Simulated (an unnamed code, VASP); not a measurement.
# LiCr4GaS8 in two plane-wave programs

Aim: how closely do two programs agree when they are given the same cell, functional and k mesh? The cell is taken from a series of runs on this material, whose earlier steps may have relaxed, scaled, displaced or heated it; both programs get it as it stands.

Method: plane waves, with VASP 6.6.1 beside it; PBEsol, DFT+U, in the unnamed code.

## (1) Set-up

It takes space group F-43m (No. 216, cubic). The conventional cell has a = 10.089 Å, b = 10.089 Å, c = 10.089 Å, α = 90.00°, β = 90.00°, γ = 90.00°. Nearest to Li lie 4 S at 2.39 Å. Nearest to Cr lie 6 S at 2.36 to 2.47 Å. Ga has 4 S at 2.36 Å nearest. Nearest to S lie 3 Cr at 2.36 Å and 1 Li at 2.39 Å. Nearest to S lie 1 Ga at 2.36 Å and 3 Cr at 2.47 Å. Farther neighbours and most contacts between anions are not listed.

## (2) the unnamed code: relaxation of cell and atoms, PBEsol, DFT+U

The unnamed code runs on its default PAW (the set named soft_2) files.

The relaxed volume is the usual yardstick between codes: in a stiff, nearly cubic crystal its relative difference is about their pressure difference at one cell divided by the bulk modulus.

input.yaml

```yaml
crystal:
  lattice:
    - [0.0, 5.044589, 5.044589]
    - [5.044589, 0.0, 5.044589]
    - [5.044589, 5.044589, 0.0]
  atoms:
    - { symbol: Li, position: [0.0, 0.0, 0.0] }
    - { symbol: Cr, position: [0.629111, 0.112667, 0.629111], spin: 3.0 }
    - { symbol: Cr, position: [0.629111, 0.629111, 0.629111], spin: 3.0 }
    - { symbol: Cr, position: [0.112667, 0.629111, 0.629111], spin: 3.0 }
    - { symbol: Cr, position: [0.629111, 0.629111, 0.112667], spin: 3.0 }
    - { symbol: Ga, position: [0.25, 0.25, 0.25] }
    - { symbol: S, position: [0.862956, 0.411132, 0.862956] }
    - { symbol: S, position: [0.862956, 0.862956, 0.862956] }
    - { symbol: S, position: [0.411132, 0.862956, 0.862956] }
    - { symbol: S, position: [0.862956, 0.862956, 0.411132] }
    - { symbol: S, position: [0.384809, 0.845573, 0.384809] }
    - { symbol: S, position: [0.384809, 0.384809, 0.384809] }
    - { symbol: S, position: [0.845573, 0.384809, 0.384809] }
    - { symbol: S, position: [0.384809, 0.384809, 0.845573] }
kpoints:
  mp_grid: { grid: [6, 6, 6] }
hamiltonian:
  xc: pbesol
  hubbard: { sites: [{ species: Cr, l: d, u_eff: 3.7 }] }
scf:
  occupations: { method: gaussian, width: 0.1 }
output:
  forces: true
  stress: true
  eigenvalues: true
  populations: true
magnetization:
  spin_polarized: true
relax:
  adjacent_minimum: "off"
  f_tol: 0.005
  max_steps: 60
  cell: { stress_tol: 0.03 }
```

On the command line:

```sh
$ dft run input.yaml --threads 4 --pin off --max-ram 16384MiB --backend cpu --events-out ev --progress --plain --runs-dir out
```

Numbers of over 12 decimals in the logs are rounded to 6 here.

What it wrote:

```text
Li: projections on atomic orbitals take those of the free atom 1s2 2s1, of charge +0.00 (hamiltonian.pseudopotentials.projection_atoms); the dataset's partial waves leave at most 8.9e-11 of an orbital's norm unspanned inside its sphere
Cr: projections on atomic orbitals take those of the free atom [Ne] 3s2 3p6 3d5 4s1, of charge +0.00 (hamiltonian.pseudopotentials.projection_atoms); the dataset's partial waves leave at most 7.0e-7 of an orbital's norm unspanned inside its sphere
Ga: projections on atomic orbitals take those of the free atom [Ar] 3d10 4s2 4p1, of charge +0.00 (hamiltonian.pseudopotentials.projection_atoms); the dataset's partial waves leave at most 1.1e-6 of an orbital's norm unspanned inside its sphere
S: projections on atomic orbitals take those of the free atom [Ne] 3s2 3p4, of charge +0.00 (hamiltonian.pseudopotentials.projection_atoms); the dataset's partial waves leave at most 1.6e-7 of an orbital's norm unspanned inside its sphere
Engine: dft, x86_64-unknown-linux-gnu
Pseudopotentials: kind: paw
Pseudopotential: Li, paw, valence charge 3, recommended cutoff 420 eV (normal), Li.paw
Pseudopotential: Cr, paw, valence charge 14, recommended cutoff 420 eV (normal), Cr.paw
Pseudopotential: Ga, paw, valence charge 13, recommended cutoff 420 eV (normal), Ga.paw
Pseudopotential: S, paw, valence charge 6, recommended cutoff 420 eV (normal), S.paw
Functional definition: PBEsol
  exchange = pbesol_x
  correlation = pbesol_c
Crystal: 14 atoms, lattice volume = 256.748 Å³
Basis set: ecut = 420 eV, 5029 PW (Γ), exchange–correlation on 96×96×96 points (8 copies of the dense FFT grid, shifted against one another)
Bands: 80, of which v1, the nominal top of the filled ones, is band 60 counted from 1 (59 counted from 0)
Symmetry: 24 space group operations
Space group: F-43m (ITA 216), of the structure as read, at distance tolerance 6.4e-5 Å
Magnetic group: BNS 216.74 (UNI 1576), of the structure as read, at distance tolerance 6.4e-5 Å
k-points: 16 of 216 (time reversal used)
Non-local potential: Li, projectors of the file, l = 0: 3, l = 1: 2, l = 2: 1
Non-local potential: Cr, projectors of the file, l = 0: 3, l = 1: 2, l = 2: 3, l = 3: 1
Non-local potential: Ga, projectors of the file, l = 0: 2, l = 1: 2, l = 2: 3, l = 3: 1
Non-local potential: S, projectors of the file, l = 0: 2, l = 1: 2, l = 2: 2
PAW form: soft (Blöchl's): semilocal exchange-correlation on the pseudo side does not see the compensation charge
PAW frozen core: Cr, regenerated for the run's functional, and the local potential with it (the file was generated under x = pbe(κ = 0.804, μ = 0.219515), c = pbe(β = 0.066725))
PAW frozen core: Ga, regenerated for the run's functional, and the local potential with it (the file was generated under x = pbe(κ = 0.804, μ = 0.219515), c = pbe(β = 0.066725))
PAW frozen core: S, regenerated for the run's functional, and the local potential with it (the file was generated under x = pbe(κ = 0.804, μ = 0.219515), c = pbe(β = 0.066725))
PAW one-centre angular grid: Li, 110 points (default); XC on 64 Gauss nodes
PAW one-centre angular grid: Cr, 590 points (default); XC on 64 Gauss nodes
PAW one-centre angular grid: Ga, 590 points (default); XC on 64 Gauss nodes
PAW one-centre angular grid: S, 110 points (default); XC on 64 Gauss nodes
Initial density: superposition of atomic densities (chi_scale 0.1, normalization cell, long waves kept (reshape's long-wave potential 0.07 eV rms))
Starting moments: Σ|m| = 12 μB on 4 of 14 sites
Initial wavefunctions: pseudopotential atomic-orbital guess
Functional: x = pbesol(κ = 0.804, μ = 0.123457), c = pbesol(β = 0.046)
SCF iter   1: F=—  HF=-24423.161960 eV  |F-HF|=—  |Δ(HF+E_count)|=         —  Δρ=4.05e-2 (↑3.38e-2 ↓4.05e-2)  dr2=7.57e0  dr2_m=2.32e0  M=12.000 μB ∫|m|=15.240 μB  β_m=1.00  ethr=3.10e-3  ⟨swp⟩=6.8  Hψ=9786  notcnv=0  defer=5
preconditioner: auto → Resta (q_TF=auto, 2.403 Å⁻¹)  ε∞=6.3  [insulator: Δε(μ)=0.441 eV  Ē_g=9.359 eV  σ=0.100 eV  W_gap=1.00  n_scr=58 (ndim 8)  ℏωp=21.5 eV  f_vac=0.000  D(μ)=0.00/eV (n_scr^D=0)  ε∞_Penn≈6.3]
spin=Collinear: Resta preconditioning applied to the charge; magnetization (m = ρ↑ − ρ↓) channel mixes plain (no charge-response kernel on spin).
SCF iter   2: F=—  HF=-24423.832043 eV  |F-HF|=—  |Δ(HF+E_count)|=   6.70e-1  Δρ=1.50e-2 (↑1.46e-2 ↓1.50e-2)  dr2=3.68e0  dr2_m=3.52e-2  M=12.000 μB ∫|m|=15.796 μB  β_m=1.00  ethr=3.10e-3  ⟨swp⟩=2.6  Hψ=3864  notcnv=0  defer=285
SCF iter   3: F=—  HF=-24423.748483 eV  |F-HF|=—  |Δ(HF+E_count)|=   8.36e-2  Δρ=5.03e-3 (↑5.03e-3 ↓4.25e-3)  dr2=2.07e-1  dr2_m=7.78e-3  M=12.000 μB ∫|m|=15.939 μB  β_m=1.00  ethr=3.06e-3  ⟨swp⟩=3.2  Hψ=4030  notcnv=0  defer=283
[...]
basis re-selected at this cell: Δ(F+E_penalty+E_count) = +8.931e-4 eV, ΔP = -0.005 GPa vs the last step (what re-selecting the basis moved, of the pressure what is left beyond the Pulay correction that the steps carried, after the strain that the cell walked since its last selection, with what the two solves' SCF thresholds leave and, on support functions, any second-order correction that the steps lacked; it is no m [...]
SCF converged after 8 iterations
Magnetization: 12.0000 μB (66.0000 up, 54.0000 down)
Absolute magnetization: 15.2025 μB (∫|ρ↑−ρ↓|, with the PAW one-centre terms)
Spin contamination: 0.6978 ħ² per cell (⟨S²⟩ above its minimum at these occupations)
Per-site moments (μB) at R_I (Å): [(-0.00172997, 0.973012), (2.924588, 0.973940), (2.924588, 0.973940), (2.924588, 0.973940), (2.924588, 0.973940), (0.021103, 0.954975), (-0.193558, 0.973012), (-0.193558, 0.973012), (-0.193558, 0.973012), (-0.193558, 0.973012), (-0.101922, 0.954975), (-0.101922, 0.954975), (-0.101922, 0.954975), (-0.101922, 0.954975)]
Free energy (F): -24424.697796 eV
Harris-Foulkes:  -24424.697796 eV  (|F-HF|=0.00e0)
Internal energy: -24424.697796 eV  (E = F + TS)
E sigma→0 (E₀):  -24424.697796 eV
Fermi energy:    7.785547 eV
--- Per-component energies (eV) ---
  E_band       = -1287.754552
  E_kinetic    = 2359.130122
  E_local      = -11961.662291  (includes V_loc(G=0)·N_el)
  E_nonlocal   = 956.278229
  E_hartree    = 5142.408696
  E_xc         = -1399.157128
  E_vxc        = -1476.577788  (∫ρ·V_xc dr)
  E_hubbard    = 7.978241  (on-site DFT+U / exact-exchange correction)
  E_vhub       = -18.815042  (the Hubbard potential's part of the band-sum identity)
  E_paw        = -11322.200457  (= ΣΔE_a)
  E_vpaw       = -1430.926303  (= ΣTr[D̂ρ^β])
  E_aug_tail   = 0.001339  (compensation charges beyond the density's cutoff)
  E_ewald      = -8209.473116
  E_core_change = 1.998570  (= ΣΔE_core)
  E_smearing   = -0.000000  (= −TS)
  E_closure    = 0.000000  (closes the sum)
  Σ components = -24424.697796   (vs F -24424.697796, Δ=0.00e0)
--- Forces (eV/Å), atoms counted from 1 ---
  atom   1  Li     0.00000000     0.00000000     0.00000000
  atom   2  Cr    -0.00191376     0.00191376    -0.00191376
  atom   3  Cr     0.00191376     0.00191376     0.00191376
  atom   4  Cr     0.00191376    -0.00191376    -0.00191376
  atom   5  Cr    -0.00191376    -0.00191376     0.00191376
  atom   6  Ga    -0.00000000    -0.00000000    -0.00000000
  atom   7  S      0.00051633    -0.00051633     0.00051633
  atom   8  S     -0.00051633    -0.00051633    -0.00051633
  atom   9  S     -0.00051633     0.00051633     0.00051633
  atom  10  S      0.00051633     0.00051633    -0.00051633
  atom  11  S     -0.00352202     0.00352202    -0.00352202
  atom  12  S      0.00352202     0.00352202     0.00352202
  atom  13  S      0.00352202    -0.00352202    -0.00352202
  atom  14  S     -0.00352202    -0.00352202     0.00352202
  max |Σ_I F_I| component: 7.85e-17 eV/Å
--- Stress (GPa, compression-positive) ---
        0.013805      -0.000000      -0.000000
       -0.000000       0.013805      -0.000000
       -0.000000       0.000000       0.013805
  P = ⅓ Tr σ = 0.0138 GPa (0.138 kbar)
--- Band table (eV; the first three rows and the last of 32) ---
  k-point 0 ↑: bands = [... 56 lower, 5.4605, 5.7990, 5.7990, 5.7990, 5.9483, 5.9483, 5.9483, 7.3364, ... 16 higher]
  k-point 1 ↑: bands = [... 56 lower, 5.4463, 5.8081, 5.8081, 5.8503, 5.9994, 5.9994, 6.0288, 6.9588, ... 16 higher]
  k-point 2 ↑: bands = [... 56 lower, 5.5443, 5.7631, 5.7631, 5.9120, 6.1905, 6.2996, 6.2996, 6.4431, ... 16 higher]
  k-point 15 ↓: bands = [... 56 lower, 10.4692, 10.5946, 10.7279, 10.9601, 10.9625, 11.1078, 11.1283, 11.2161, ... 16 higher]
Occupation matrices written to <dir>
--- Relaxed structure (3 steps of the walk, 3 accepted, 1 SCFs on fresh bases) ---
  F+E_penalty+E_count = -24424.69779609 eV   max|allowed force component| = 3.522e-3 eV/Å   (the final SCF, on the basis selected at the relaxed cell)
  cell:  # Å, volume = 251.5656 Å³
    - [0, 5.010416, 5.010416]
    - [5.010416, 0, 5.010416]
    - [5.010416, 5.010416, 0]
  atoms:
    - { symbol: Li, position: [0, 0, 0] }
    - { symbol: Cr, position: [0.628701, 0.113896, 0.628701] }
    - { symbol: Cr, position: [0.628701, 0.628701, 0.628701] }
    - { symbol: Cr, position: [0.113896, 0.628701, 0.628701] }
    - { symbol: Cr, position: [0.628701, 0.628701, 0.113896] }
    - { symbol: Ga, position: [0.250000, 0.250000, 0.250000] }
    - { symbol: S, position: [0.864097, 0.407710, 0.864097] }
    - { symbol: S, position: [0.864097, 0.864097, 0.864097] }
    - { symbol: S, position: [0.407710, 0.864097, 0.864097] }
    - { symbol: S, position: [0.864097, 0.864097, 0.407710] }
    - { symbol: S, position: [0.383384, 0.849848, 0.383384] }
    - { symbol: S, position: [0.383384, 0.383384, 0.383384] }
    - { symbol: S, position: [0.849848, 0.383384, 0.383384] }
    - { symbol: S, position: [0.383384, 0.383384, 0.849848] }
--- Löwdin populations: 14 sites ---
  site symbol       q [e]    m [muB]
     0     Li      2.3869     0.0067
     1     Cr     13.2233     3.4039
     2     Cr     13.2233     3.4039
     3     Cr     13.2233     3.4039
     4     Cr     13.2233     3.4039
     5     Ga     12.7224     0.0566
     6      S      6.4728    -0.3104
     7      S      6.4728    -0.3104
     8      S      6.4728    -0.3104
     9      S      6.4728    -0.3104
    10      S      6.3474    -0.1534
    11      S      6.3474    -0.1534
    12      S      6.3474    -0.1534
    13      S      6.3474    -0.1534
  spilling = 0.005971 (of n_electrons = 120.000000)
```

Run time: 48 s. Hardware: 4 threads of Intel Xeon 6975P-C (Granite Rapids), shared host; peak memory 1.4 GiB.

(Part 1 of 2 ends here.)

[Lines on the potential files, build, host, timing and source positions are cut from VASP's logs without a mark.]

[Logs are printed without paths, hosts, clocks, repeated set-up lines and the standing remarks that a program may print on its own settings, such as how far it seeks lower states.]

[Hosts, paths, dates, database ids (printed as entryN), source tags and the programs' standing remarks are cut or masked in the printed files.]

[VASP runs that did not converge can be left out without a line of their own.]
